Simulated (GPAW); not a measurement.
# SnTe (Fm-3m) in GPAW: further runs, part 2 of 3

GPAW 26.7.0.

**3. Relaxation of cell and atoms, RPBE**

run.py

```python
from ase.filters import FrechetCellFilter
from ase.io import read, write
from ase.optimize import FIRE
from gpaw import GPAW, PW

atoms = read('SnTe.xyz')

calc = GPAW(mode=PW(600),
            xc='RPBE',
            kpts={'size': (7, 7, 7), 'gamma': True},
            occupations={'name': 'fermi-dirac', 'width': 0.05},
            nbands=19,
            convergence={'density': 1e-05, 'forces': 0.0001},
            maxiter=150,
            txt='gpaw.txt')
atoms.calc = calc
opt = FIRE(FrechetCellFilter(atoms), trajectory='relax.traj', logfile='-')
done = opt.run(fmax=0.02, steps=60)
calc.write('gs.gpw')
write('result.traj', atoms)
print('Converged:', done)
print('Cell:', atoms.cell.cellpar().round(4))
print('Volume:', round(atoms.get_volume(), 4))
print(atoms.get_scaled_positions().round(5))
```

SnTe.xyz

```xyz
2
Lattice="0.0000000000 3.1508500000 3.1508500000 3.1508500000 0.0000000000 3.1508500000 3.1508500000 3.1508500000 0.0000000000" Properties=species:S:1:pos:R:3 pbc="T T T"
Te     3.1508500000      3.1508500000      3.1508500000
Sn     0.0000000000      0.0000000000      0.0000000000
```

Potentials or basis: the program's PAW data sets (release 1.2.1) made for this functional, pw.

Command:

```sh
OMP_NUM_THREADS=1 python run.py
```

gpaw.txt:

```text
__  _  _
 | _ |_)|_||  |
 |__||  | ||/\| - 26.7.0

Input parameters:
  mode=PW(ecut=600.0),
  convergence={'density': 1e-05, 'forces': 0.0001},
  kpts=MonkhorstPack(size=(7, 7, 7), gamma=True),
  maxiter=150,
  nbands=19,
  occupations=Occupations(name='fermi-dirac', width=0.05),
  xc=XC(name='RPBE')

Diagonalizing LCAO Hamiltonian
Converting LCAO to pw mode

                 Te

       Sn

Atoms  # Å, Bohr magnetons
|   | symbol |        x |        y |        z |    initial magnetic moments |
|---|--------|----------|----------|----------|-----------------------------|
| 0 |     Te | 3.150850 | 3.150850 | 3.150850 | ( 0.0000,  0.0000,  0.0000) |
| 1 |     Sn | 0.000000 | 0.000000 | 0.000000 | ( 0.0000,  0.0000,  0.0000) |

Unit cell  # Å
| periodic |        x |        y |        z |  lengths |    angles |
|----------|----------|----------|----------|----------|-----------|
|      yes | 0.000000 | 3.150850 | 3.150850 | 4.455975 | 60.000000 |
|      yes | 3.150850 | 0.000000 | 3.150850 | 4.455975 | 60.000000 |
|      yes | 3.150850 | 3.150850 | 0.000000 | 4.455975 | 60.000000 |

Number of symmetries: 48
Symmetry operations  # r_c * U_cc + t_c -> r_c
|    | kind |            matrix            |
|----|------|------------------------------|
|  0 |  σ   |  1, 0, 0,  1, 0,-1,  1,-1, 0 |
|  1 |  C2  |  1, 0, 0,  1,-1, 0,  1, 0,-1 |
|  2 |  E   |  1, 0, 0,  0, 1, 0,  0, 0, 1 |
|  3 |  σ   |  1, 0, 0,  0, 0, 1,  0, 1, 0 |
|  4 |  C4  |  1, 0,-1,  1, 0, 0,  1,-1, 0 |
|  5 |  S6  |  1, 0,-1,  1,-1, 0,  1, 0, 0 |
|  6 |  σ   |  1, 0,-1,  0, 1,-1,  0, 0,-1 |
|  7 |  C3  |  1, 0,-1,  0, 0,-1,  0, 1,-1 |
|  8 |  S6  |  1,-1, 0,  1, 0, 0,  1, 0,-1 |
|  9 |  C4  |  1,-1, 0,  1, 0,-1,  1, 0, 0 |
| 10 |  C3  |  1,-1, 0,  0,-1, 1,  0,-1, 0 |
| 11 |  σ   |  1,-1, 0,  0,-1, 0,  0,-1, 1 |
| 12 |  σ   |  0, 1, 0,  1, 0, 0,  0, 0, 1 |
| 13 |  C4  |  0, 1, 0,  0, 1,-1, -1, 1, 0 |
| 14 |  C3  |  0, 1, 0,  0, 0, 1,  1, 0, 0 |
| 15 |  S6  |  0, 1, 0, -1, 1, 0,  0, 1,-1 |
| 16 |  C2  |  0, 1,-1,  1, 0,-1,  0, 0,-1 |
| 17 |  σ   |  0, 1,-1,  0, 1, 0, -1, 1, 0 |
| 18 |  S4  |  0, 1,-1,  0, 0,-1,  1, 0,-1 |
| 19 |  C4  |  0, 1,-1, -1, 1, 0,  0, 1, 0 |
| 20 |  C3  |  0, 0, 1,  1, 0, 0,  0, 1, 0 |
| 21 |  σ   |  0, 0, 1,  0, 1, 0,  1, 0, 0 |
[... 215 lines left out ...]
Gap: 0.664 eV
Transition (v -> c):
  (s=0, k=19, n=9, [0.43, 0.43, 0.43]) -> (s=0, k=19, n=10, [0.43, 0.43, 0.43])
No difference between direct/indirect transitions

Stress tensor  # eV/Ang^3
|         x |         y |         z |
|-----------|-----------|-----------|
| -0.021129 |  0.000000 |  0.000000 |
|  0.000000 | -0.021129 | -0.000000 |
|  0.000000 | -0.000000 | -0.021129 |

Forces  # eV/Ang
|       x |        y |        z |
|---------|----------|----------|
| 0.00000 | -0.00000 | -0.00000 |  # Te   0
| 0.00000 | -0.00000 | -0.00000 |  # Sn   1

Interpolating wave functions to new cell

                 Te

       Sn

Atoms  # Å, Bohr magnetons
|   | symbol |        x |         y |         z |    initial magnetic moments |
|---|--------|----------|-----------|-----------|-----------------------------|
| 0 |     Te | 3.161280 |  3.161280 |  3.161280 | ( 0.0000,  0.0000,  0.0000) |
| 1 |     Sn | 0.000000 | -0.000000 | -0.000000 | ( 0.0000,  0.0000,  0.0000) |

Unit cell  # Å
| periodic |         x |        y |        z |  lengths |    angles |
|----------|-----------|----------|----------|----------|-----------|
|      yes | -0.000000 | 3.161280 | 3.161280 | 4.470725 | 60.000000 |
|      yes |  3.161280 | 0.000000 | 3.161280 | 4.470725 | 60.000000 |
|      yes |  3.161280 | 3.161280 | 0.000000 | 4.470725 | 60.000000 |
[... 241 lines left out ...]
Gap: 0.663 eV
Transition (v -> c):
  (s=0, k=19, n=9, [0.43, 0.43, 0.43]) -> (s=0, k=19, n=10, [0.43, 0.43, 0.43])
No difference between direct/indirect transitions

Stress tensor  # eV/Ang^3
|         x |         y |         z |
|-----------|-----------|-----------|
| -0.018072 |  0.000000 | -0.000000 |
|  0.000000 | -0.018072 | -0.000000 |
| -0.000000 | -0.000000 | -0.018072 |

Forces  # eV/Ang
|        x |       y |       z |
|----------|---------|---------|
| -0.00000 | 0.00000 | 0.00000 |  # Te   0
|  0.00000 | 0.00000 | 0.00000 |  # Sn   1

Interpolating wave functions to new cell

                 Te

       Sn

Atoms  # Å, Bohr magnetons
|   | symbol |        x |         y |         z |    initial magnetic moments |
|---|--------|----------|-----------|-----------|-----------------------------|
| 0 |     Te | 3.180812 |  3.180812 |  3.180812 | ( 0.0000,  0.0000,  0.0000) |
| 1 |     Sn | 0.000000 | -0.000000 | -0.000000 | ( 0.0000,  0.0000,  0.0000) |

Unit cell  # Å
| periodic |         x |        y |        z |  lengths |    angles |
|----------|-----------|----------|----------|----------|-----------|
|      yes | -0.000000 | 3.180812 | 3.180812 | 4.498347 | 60.000000 |
|      yes |  3.180812 | 0.000000 | 3.180812 | 4.498347 | 60.000000 |
|      yes |  3.180812 | 3.180812 | 0.000000 | 4.498347 | 60.000000 |
[... 242 lines left out ...]
Gap: 0.664 eV
Transition (v -> c):
  (s=0, k=19, n=9, [0.43, 0.43, 0.43]) -> (s=0, k=19, n=10, [0.43, 0.43, 0.43])
No difference between direct/indirect transitions

Stress tensor  # eV/Ang^3
|         x |         y |         z |
|-----------|-----------|-----------|
| -0.012695 |  0.000000 | -0.000000 |
|  0.000000 | -0.012695 |  0.000000 |
| -0.000000 |  0.000000 | -0.012695 |

Forces  # eV/Ang
|       x |        y |        z |
|---------|----------|----------|
| 0.00000 | -0.00000 |  0.00000 |  # Te   0
| 0.00000 |  0.00000 | -0.00000 |  # Sn   1

Interpolating wave functions to new cell

                 Te

       Sn

Atoms  # Å, Bohr magnetons
|   | symbol |        x |         y |         z |    initial magnetic moments |
|---|--------|----------|-----------|-----------|-----------------------------|
| 0 |     Te | 3.207009 |  3.207009 |  3.207009 | ( 0.0000,  0.0000,  0.0000) |
| 1 |     Sn | 0.000000 | -0.000000 | -0.000000 | ( 0.0000,  0.0000,  0.0000) |

Unit cell  # Å
| periodic |         x |        y |        z |  lengths |    angles |
|----------|-----------|----------|----------|----------|-----------|
|      yes | -0.000000 | 3.207009 | 3.207009 | 4.535395 | 60.000000 |
|      yes |  3.207009 | 0.000000 | 3.207009 | 4.535395 | 60.000000 |
|      yes |  3.207009 | 3.207009 | 0.000000 | 4.535395 | 60.000000 |
[... 242 lines left out ...]
Gap: 0.672 eV
Transition (v -> c):
  (s=0, k=19, n=9, [0.43, 0.43, 0.43]) -> (s=0, k=19, n=10, [0.43, 0.43, 0.43])
No difference between direct/indirect transitions

Stress tensor  # eV/Ang^3
|         x |         y |         z |
|-----------|-----------|-----------|
| -0.006155 | -0.000000 |  0.000000 |
| -0.000000 | -0.006155 | -0.000000 |
|  0.000000 | -0.000000 | -0.006155 |

Forces  # eV/Ang
|        x |       y |        z |
|----------|---------|----------|
| -0.00000 | 0.00000 | -0.00000 |  # Te   0
|  0.00000 | 0.00000 |  0.00000 |  # Sn   1

Interpolating wave functions to new cell

                 Te

       Sn

Atoms  # Å, Bohr magnetons
|   | symbol |        x |         y |         z |    initial magnetic moments |
|---|--------|----------|-----------|-----------|-----------------------------|
| 0 |     Te | 3.236705 |  3.236705 |  3.236705 | ( 0.0000,  0.0000,  0.0000) |
| 1 |     Sn | 0.000000 | -0.000000 | -0.000000 | ( 0.0000,  0.0000,  0.0000) |

Unit cell  # Å
| periodic |         x |        y |        z |  lengths |    angles |
|----------|-----------|----------|----------|----------|-----------|
|      yes | -0.000000 | 3.236705 | 3.236705 | 4.577392 | 60.000000 |
|      yes |  3.236705 | 0.000000 | 3.236705 | 4.577392 | 60.000000 |
|      yes |  3.236705 | 3.236705 | 0.000000 | 4.577392 | 60.000000 |
[... 225 lines left out ...]
|          3 |       -16.296 |     2.000 |
|          4 |       -16.296 |     2.000 |
|          5 |        -6.559 |     2.000 |
|          6 |         0.743 |     2.000 |
|          7 |         3.691 |     2.000 |
[... 9 lines left out ...]
|         17 |        12.477 |     0.000 |
|         18 |        12.795 |     0.000 |

Gap: 0.687 eV
Transition (v -> c):
  (s=0, k=19, n=9, [0.43, 0.43, 0.43]) -> (s=0, k=19, n=10, [0.43, 0.43, 0.43])
No difference between direct/indirect transitions

Stress tensor  # eV/Ang^3
|        x |        y |        z |
|----------|----------|----------|
| 0.000422 | 0.000000 | 0.000000 |
| 0.000000 | 0.000422 | 0.000000 |
| 0.000000 | 0.000000 | 0.000422 |

Forces  # eV/Ang
|        x |       y |       z |
|----------|---------|---------|
| -0.00000 | 0.00000 | 0.00000 |  # Te   0
| -0.00000 | 0.00000 | 0.00000 |  # Sn   1

# Writing to gs.gpw (mode='')
```

Wall time 90 s (1 thread of Arm Neoverse V1, shared host); peak memory 0.25 GiB.

Results:

```yaml
Free_energy: -7.1347 eV
Relaxed_volume: 33.91 Å³/atom
Relaxed_cell: a = 4.577 Å, b = 4.577 Å, c = 4.577 Å, α = 60.00°, β = 60.00°, γ = 60.00°
Space_group_after_relaxing_to_0.05_Å: Fm-3m (No. 225)
Energy_gained_by_relaxing: 25.4 meV/atom
Ionic_steps: 5
Pressure_after_relaxing: -0.1 GPa
```

Step by step:
```tsv
step	energy change (eV)	largest force (eV/Å)	pressure (GPa)	volume (Å³)
1	0.0000	0.0000	3.39	62.56
2	-0.0123	0.0000	2.90	63.19
3	-0.0305	0.0000	2.03	64.36
4	-0.0456	0.0000	0.99	65.97
5	-0.0509	0.0000	-0.07	67.82
```

Final structure:
```cif
data_structure
_symmetry_space_group_name_H-M 'P 1'
_symmetry_Int_Tables_number 1
_cell_length_a 4.5774
_cell_length_b 4.5774
_cell_length_c 4.5774
_cell_angle_alpha 60.000
_cell_angle_beta 60.000
_cell_angle_gamma 60.000
_cell_volume 67.82
loop_
_atom_site_label
_atom_site_type_symbol
_atom_site_fract_x
_atom_site_fract_y
_atom_site_fract_z
_atom_site_occupancy
Te1 Te 0.50000 0.50000 0.50000 1
Sn1 Sn 0.00000 0.00000 0.00000 1
```

Caveat: this odd mesh misses L, where the gap lies, so gap, dielectric constants and Born charges aren't listed; the real-space grid changes only in steps as the cell moves. Zero-point motion and thermal expansion aren't in these numbers.

**4. Relaxation of cell and atoms, revPBE**

run.py: that of step 3 with these lines changed.

```diff
@@ -8,3 +8,3 @@
 calc = GPAW(mode=PW(600),
-            xc='RPBE',
+            xc='revPBE',
             kpts={'size': (7, 7, 7), 'gamma': True},
@@ -17,3 +17,3 @@
 opt = FIRE(FrechetCellFilter(atoms), trajectory='relax.traj', logfile='-')
-done = opt.run(fmax=0.02, steps=60)
+done = opt.run(fmax=0.01, steps=40)
 calc.write('gs.gpw')
```

SnTe.xyz is that of step 3.

Command:

```sh
OMP_NUM_THREADS=1 python run.py
```

It took 2.5 min on 1 thread of Arm Neoverse V1, shared host; peak memory 0.3 GiB.

Results (log left out):

```yaml
Free_energy: -7.2278 eV
Relaxed_volume: 33.54 Å³/atom
Relaxed_cell: a = 4.561 Å, b = 4.561 Å, c = 4.561 Å, α = 60.00°, β = 60.00°, γ = 60.00°
Space_group_after_relaxing_to_0.05_Å: Fm-3m (No. 225)
Energy_gained_by_relaxing: 19.7 meV/atom
Ionic_steps: 11
Pressure_after_relaxing: 0.0 GPa
```

Step by step:
```csv
step,energy change (eV),largest force (eV/Å),pressure (GPa),volume (Å³)
1,0.0000,0.0000,2.98,62.56
2,-0.0095,0.0000,2.55,63.11
3,-0.0236,0.0000,1.79,64.15
4,-0.0353,0.0000,0.86,65.55
5,-0.0393,0.0000,-0.08,67.17
6,-0.0393,0.0000,-0.08,67.16
7,-0.0393,0.0000,-0.08,67.15
8,-0.0393,0.0000,-0.07,67.14
9,-0.0393,0.0000,-0.06,67.12
10,-0.0393,0.0000,-0.05,67.10
11,-0.0393,0.0000,-0.04,67.08
```

Final structure:
```xyz
2
Lattice="0.0000 3.2249 3.2249 3.2249 0.0000 3.2249 3.2249 3.2249 0.0000" Properties=species:S:1:pos:R:3 pbc="T T T"
Te    3.2249    3.2249    3.2249
Sn    0.0000    0.0000    0.0000
```

Levels at points of the mesh, in eV from the Fermi level:
```
           k point  band 7  band 8  band 9  band 10  band 11  band 12  band 13  band 14
(0.00, 0.00, 0.00)   -4.93   -2.03   -2.03    -2.03     3.16     3.16     3.16     4.85
```

Caveat: this odd mesh misses L, where the gap lies, so gap, dielectric constants and Born charges aren't listed; the real-space grid changes only in steps as the cell moves. revPBE gives volumes clearly too large for solids.

(Part 2 of 3 ends here.)
